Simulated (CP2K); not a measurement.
## TlF in CP2K: the effect of functional

TlF:

```
Tl F
1.0
     4.07416    0.00000    0.00000
     0.52241    4.04053    0.00000
    -2.29829   -2.02027    2.68983
Tl F
1 1
Direct
  0.00000 0.00000 0.00000
  0.50000 0.50000 0.00000
```

Alike in all runs:

| Property | Result |
| --- | --- |
| Program | CP2K 2026.2 |
| Task | single point |
| Potentials or basis | POTENTIAL_UZH Tl GTH-PBE-q13, F GTH-PBE-q7; TZVP-MOLOPT-PBE-GTH basis |
| Density cutoff | 14966 eV |
| k mesh | 10 × 10 × 10 |
| Occupations | fermi-dirac, width 0.05 eV |
| Spin | no spin polarisation |

```csv
functional,gap on the mesh (eV),pressure (GPa)
LDA,1.75,-2.4
PBEsol,1.85,-0.1
WC,1.85,-0.2
OLYP,2.54,6.7
optB88-vdW,?,?
r2SCAN,2.41,0.2
```

Question: What does the run with functional optB88-vdW give?

Answer: gap on the mesh 2.02 eV; pressure 1.4 GPa.

Caveats: the potentials were made for another functional, which shifts forces and pressure; spin-orbit coupling is left out, which as a rule narrows the gap of such compounds by several tenths of an eV; the basis of atomic orbitals isn't converged, which shifts pressures, moduli and gaps.

A k mesh can miss the band edges.

Runs at the PBE level aren't shown here.

Wall-clock times with 2 atoms in the input: LDA single point, 84 s; PBEsol single point, 87 s; WC single point, 87 s; optB88-vdW single point, 91 s; OLYP single point, 95 s; r2SCAN single point, 2.9 min. They ran on one thread of Arm Neoverse V1. The times give a sense of scale, and aren't a controlled comparison. The hosts were shared with other jobs, which can slow a run.
